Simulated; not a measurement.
# BH₃ on several surfaces: where does it stick?

Plane-wave DFT, PBE+D3(BJ), scalar-relativistic PAW potentials, cutoff 420 eV, no spin-orbit coupling; no spin polarisation. One BH₃ on the relaxed slab of each surface, relaxed from 2 to 3 starts; the lowest end is kept. E_ads counts from the clean slab and the free molecule, negative is bound, no zero-point or thermal terms.

```csv
surface,area per molecule (Å²),slab thickness (Å)
"MgO (Fm-3m)(100), top plane MgO",35,6.3
"Rh (Fm-3m)(100), top plane Rh",29,5.7
"Pt (Fm-3m)(111), top plane Pt",27,4.5
```

Task: Order the surfaces by binding, and say what becomes of the molecule.

Result:
```csv
surface,E_ads (eV),ends as,lowest atom over the slab (Å)
"Rh (Fm-3m)(100), top plane Rh",-3.75,BH + H + H,0.50
"Pt (Fm-3m)(111), top plane Pt",-3.10,BH + H + H,1.28
"MgO (Fm-3m)(100), top plane MgO",-2.13,one piece,1.53
```

Task: What does that mean for selective growth or etching at 600 K?

Result: Where it stays in one piece the residence time is τ = 10⁻¹³ s × exp(−E_ads/k_BT): MgO (Fm-3m)(100), top plane MgO 10^5 s. Times of over a second mean that it doesn't desorb within a process step: it stays, reacts or is displaced. Where it came apart without a barrier in the relaxation, the energy is that of a reaction, and the way back is recombination. The spread of 1.62 eV between the strongest and the weakest surface is 31 k_BT, which favours Rh (Fm-3m)(100), top plane Rh. Selectivity in a process also hangs on barriers, coverage, defects and the groups that really cover the surface; few starts were tried, so lower ends can exist.

Spin-orbit coupling, left out, matters for the members with heavy elements. Slabs are thin, meshes coarse (errors of a tenth or two of an eV), and their faces ideal or simply closed, not reconstructed as in a reactor.

Cost: about 400 core-minutes for the runs cited, on Arm Neoverse V1, Intel Xeon 6975P-C (Granite Rapids) (shared hosts).